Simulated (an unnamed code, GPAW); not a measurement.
## A script for CsGeBr$_{3}$ (GLLB-SC)

These are simulated results from GPAW 26.7.0, not measurements. The cell began as a database structure and was relaxed with r2SCAN in plane waves (unnamed code). It may be hypothetical. All runs are without spin polarisation.

It is trigonal, R3m (No. 160); a = 7.958 Å, c = 10.176 Å in the conventional setting, 37.20 Å³ an atom. Cs is surrounded by 12 Br at 3.98–4.14 Å; Ge is surrounded by 6 Br at 2.53–3.20 Å; Br is surrounded by 2 Ge at 2.53–3.20 Å and 4 Cs at 3.98–4.14 Å.

GLLB-SC is a model potential. Its fundamental gap is the Kohn-Sham gap plus a derivative discontinuity, which the script evaluates at the band edges among the listed k points. Its total energy isn't variational and serves nothing here.

The script, run.py:

```python
import json
from ase import Atoms
from gpaw import GPAW, PW, FermiDirac

atoms = Atoms(['Cs', 'Ge', 'Br', 'Br', 'Br'],
              cell=[[3.97888681, 2.29721137, 3.39194512], [-3.97888681, 2.29721137, 3.39194512], [0.0, -4.59442274, 3.39194512]],
              scaled_positions=[[0.001101945, 0.001101945, 0.001101945], [0.474810553, 0.474810553, 0.474810553], [0.031834738, 0.505126382, 0.505126382], [0.505126382, 0.505126382, 0.031834738], [0.505126382, 0.031834738, 0.505126382]],
              pbc=True)
calc = GPAW(mode=PW(400), xc='GLLBSC', kpts={'size': (4, 4, 4), 'gamma': True},
            occupations=FermiDirac(0.02), maxiter=100, legacy_gpaw=True, txt='gpaw.txt')
atoms.calc = calc
res = {'energy': atoms.get_potential_energy(force_consistent=True)}
res['electrons'] = calc.get_number_of_electrons()
res['k'] = calc.get_ibz_k_points().tolist()
res['levels'] = [calc.get_eigenvalues(kpt=i).tolist() for i in range(len(res['k']))]
points = [[0.0, 0.0, 0.0], [0.5, 0.5, 0.5], [0.527551, 0.472449, 0.5], [0.5, -0.472449, 0.472449], [0.5, 0.0, 0.0], [0.486225, -0.486225, 0.0], [0.513775, 0.0, 0.486225], [0.5, 0.0, 0.5]]
bands = calc.fixed_density(kpts=points, symmetry='off', nbands=round(res['electrons']) // 2 + 6, convergence={'bands': -2}, txt='bands.txt')
res['points'] = [bands.get_eigenvalues(kpt=i).tolist() for i in range(len(points))]
homo, lumo = bands.get_homo_lumo()
potential = calc.hamiltonian.xc.response.calculate_discontinuity_potential(homo, lumo)
res['discontinuity'] = bands.hamiltonian.xc.response.calculate_discontinuity(potential)
json.dump(res, open('results.json', 'w'))
print('free energy (eV):', round(res['energy'], 5))
```

Command: `python run.py`.

The log gpaw.txt, trimmed of paths, versions and times, then the last line on the terminal. An iter line gives the energy in eV and the logarithms of the changes of orbitals (plane waves alone) and density (c: converged):

```
___ ___ ___ _ _ _
 |   |   |_  | | | |

 | | | | | . | | | |

 |__ |  _|___|_____|  26.7.0
 |___|_|

Input parameters:
  kpts: {gamma: True,
         size: (4, 4, 4)}
  maxiter: 100
  mode: {ecut: 400.0,
         name: pw}
  occupations: {fixmagmom: False,
                name: fermi-dirac,
                width: 0.02}
  xc: GLLBSC

System changes: positions, numbers, cell, pbc, initial_charges, initial_magmoms

Initialize ...

species:
  Cs:
    name:    Caesium
    Z:       55.0
    valence: 9
    core:    46
    charge:  0.0  # [|e|]
    compensation charges:
      type: gauss
      rc: 0.33  # [Å]
      lmax: 2
    cutoffs:
      filter: 2.06  # [Å]
      core: 2.51  # [Å]
    projectors
    | kind |    occ | energy [eV] | rcut [Å] |

    |------|--------|-------------|----------|

    |   5s |  2.000 |     -26.300 |    1.164 |

    |   6s |  1.000 |      -2.756 |    1.164 |

    |   5p |  6.000 |     -13.212 |    1.058 |

    |    p |        |      13.999 |    1.058 |

    |    d |        |       0.000 |    1.058 |

    Using partial waves for Cs as LCAO basis

  Ge:
    name:    Germanium
    Z:       32.0
    valence: 4
    core:    28
    charge:  0.0  # [|e|]
    compensation charges:
      type: gauss
      rc: 0.32  # [Å]
      lmax: 2
    cutoffs:
      filter: 1.77  # [Å]
      core: 3.42  # [Å]
    projectors
    | kind |    occ | energy [eV] | rcut [Å] |

    |------|--------|-------------|----------|

    |   4s |  2.000 |     -13.001 |    1.005 |

    |   4p |  2.000 |      -5.408 |    1.005 |

    |    s |        |      14.211 |    1.005 |

    |    p |        |      21.803 |    1.005 |

    |    d |        |       0.000 |    1.005 |

    Using partial waves for Ge as LCAO basis

  Br:
    name:    Bromine
    Z:       35.0
    valence: 7
    core:    28
    charge:  0.0  # [|e|]
    compensation charges:
      type: gauss
      rc: 0.35  # [Å]
      lmax: 2
    cutoffs:
      filter: 1.98  # [Å]
      core: 2.38  # [Å]
    projectors
    | kind |    occ | energy [eV] | rcut [Å] |

    |------|--------|-------------|----------|

    |   4s |  2.000 |     -23.401 |    1.111 |

    |   4p |  5.000 |     -11.410 |    1.111 |

    |    s |        |       3.810 |    1.111 |

    |    p |        |      15.801 |    1.111 |

    |    d |        |       0.000 |    1.111 |

    Using partial waves for Br as LCAO basis

Reference energy: -481334.434398  # eV

Spin-paired calculation

Convergence criteria:
 Maximum [total energy] change in last 3 cyles: 0.0005 eV / valence electron
 Maximum integral of absolute [dens]ity change: 0.0001 electrons / valence electron
 Maximum integral of absolute [eigenst]ate change: 4e-08 eV^2 / valence electron
 Maximum number of scf [iter]ations: 100
 (Square brackets indicate name in SCF output, whereas a 'c' in
 the SCF output indicates the quantity has converged.)

Symmetries present (total): 2

  ( 1  0  0)  ( 0  1  0)
  ( 0  1  0)  ( 1  0  0)
  ( 0  0  1)  ( 0  0  1)

64 k-points: 4 x 4 x 4 Monkhorst-Pack grid + [1/8,1/8,1/8]
24 k-points in the irreducible part of the Brillouin zone
       k-points in crystal coordinates                weights
   0:     0.00000000    0.00000000    0.00000000          1/64
   1:     0.00000000    0.00000000    0.25000000          2/64
   2:     0.00000000    0.00000000    0.50000000          1/64
   3:     0.25000000   -0.25000000    0.00000000          2/64
   4:     0.25000000   -0.25000000    0.25000000          4/64
   5:     0.25000000   -0.25000000    0.50000000          2/64
   6:     0.25000000    0.00000000   -0.25000000          4/64
   7:     0.25000000    0.00000000    0.00000000          4/64
   8:     0.25000000    0.00000000    0.25000000          4/64
   9:     0.25000000    0.00000000    0.50000000          4/64
          ...
  23:     0.50000000    0.50000000    0.50000000          1/64

Wave functions: Plane wave expansion
  Cutoff energy: 400.000 eV
  Number of coefficients (min, max): 3360, 3391
  Pulay-stress correction: 0.000000 eV/Ang^3 (de/decut=0.000000)
  Using FFTW library
  ScaLapack parameters: grid=1x1, blocksize=None
  Wavefunction extrapolation:
    Improved wavefunction reuse through dual PAW basis

Occupation numbers: Fermi-Dirac:
  width: 0.0200  # eV

Eigensolver
   Davidson(niter=2)

Densities:
  Coarse grid: 27*27*27 grid
  Fine grid: 54*54*54 grid
  Total Charge: 0.000000

Density mixing:
  Method: separate
  Backend: msr1
  Linear mixing parameter: 0.05
  old densities: 10
  Width of damping distribution: 1.1
  Damping of long wavelength oscillations: 20

Hamiltonian:
  XC and Coulomb potentials evaluated on a 54*54*54 grid
  Using the GLLBSC Exchange-Correlation functional
  External potential:
    NoExternalPotential

XC parameters: GLLBSC functional being used consists of
  -----------------------------------------------------------------------
  | Weight | Module     | Description                                   |

  -----------------------------------------------------------------------
  |  1.000 | SCREENING  | GGA_X_PBE_SOL with 2 nearest neighbor stencil |

  |  1.000 | RESPONSE   | eps=0.0500 eV                                 |

  |  1.000 | XC         | GGA_C_PBE_SOL with 2 nearest neighbor stencil |

  -----------------------------------------------------------------------

Total number of cores used: 1

Number of atoms: 5
Number of atomic orbitals: 21
Number of bands in calculation: 21
Number of valence electrons: 34
Bands to converge: occupied

... initialized

Initializing position-dependent things.

Density initialized from atomic densities
Creating initial wave functions:
  21 bands from LCAO basis set
Positions:
   0 Cs    -0.000000    0.000000    0.011213    ( 0.0000,  0.0000,  0.0000)
   1 Ge    -0.000000   -0.000000    4.831594    ( 0.0000,  0.0000,  0.0000)
   2 Br    -1.883174   -1.087251    3.534704    ( 0.0000,  0.0000,  0.0000)
   3 Br    -0.000000    2.174502    3.534704    ( 0.0000,  0.0000,  0.0000)
   4 Br     1.883174   -1.087251    3.534704    ( 0.0000,  0.0000,  0.0000)

Unit cell:
           periodic     x           y           z      points  spacing
  1. axis:    yes    3.978887    2.297211    3.391945    27     0.2113
  2. axis:    yes   -3.978887    2.297211    3.391945    27     0.2113
  3. axis:    yes    0.000000   -4.594423    3.391945    27     0.2113

  Lengths:   5.710868   5.710868   5.710868
  Angles:   88.329182  88.329182  88.329182

Effective grid spacing dv^(1/3) = 0.2114

iter:   1   -19.278173
iter:   2   -18.167473   -1.08  -1.17
iter:   3   -17.833194   -1.06  -1.14
iter:   4   -16.970462   -1.63  -1.07
iter:   5   -16.699740   -2.94  -1.31
iter:   6   -16.569411   -3.10  -1.27
iter:   7   -16.600116   -3.46  -1.34
iter:   8   -16.611157   -3.25  -1.48
iter:   9   -16.717309   -3.10  -1.76
iter:  10   -16.707091   -4.55  -2.86
iter:  11   -16.692719   -5.26  -2.81
iter:  12   -16.691920c  -6.45  -3.64
iter:  13   -16.691555c  -7.02  -3.80
iter:  14   -16.690337c  -7.65c -4.32c

Converged after 14 iterations.

Energy contributions relative to reference atoms: (reference = -481334.434398)

Kinetic:       +108.148186
Potential:     -102.853510
External:        +0.000000
XC:             -23.164194
Entropy (-ST):   -0.000000
Local:           +1.179181
SIC:             +0.000000
--------------------------
Free energy:    -16.690337
Extrapolated:   -16.690337

GLLBSC response reference energy: 1.94381 eV (from HOMO)

Showing only first 2 kpts
 Kpt  Band  Eigenvalues  Occupancy
  0    15     -0.35890    2.00000
  0    16     -0.31391    2.00000
  0    17      5.92057    0.00000
  0    18      6.51063    0.00000

  1    15     -0.41706    2.00000
  1    16     -0.11119    2.00000
  1    17      5.85128    0.00000
  1    18      6.51216    0.00000

Fermi level: 3.22015

Gap: 1.676 eV
Transition (v -> c):
  (s=0, k=23, n=16, [0.50, 0.50, 0.50]) -> (s=0, k=23, n=17, [0.50, 0.50, 0.50])
No difference between direct/indirect transitions

free energy (eV): -16.69034
```

The gap in the log is over the mesh alone; results.json adds the listed points. GLLB-SC gives a gap of 2.31 eV (1.676 eV Kohn-Sham over the listed points plus 0.634 eV discontinuity). On the same cell, plane-wave PBE (unnamed code, 4×4×4 k points and the special points) gives a gap of 1.37 eV and r2SCAN a gap of 1.66 eV; on shared hosts these took about 8.9 and 22 core-seconds on the 5-atom cell. Spin-orbit coupling, left out in all these runs, can cut or reorder the gap by tenths of an eV, up to about 1 eV with Pb or Bi.

Spin-orbit coupling is left out.
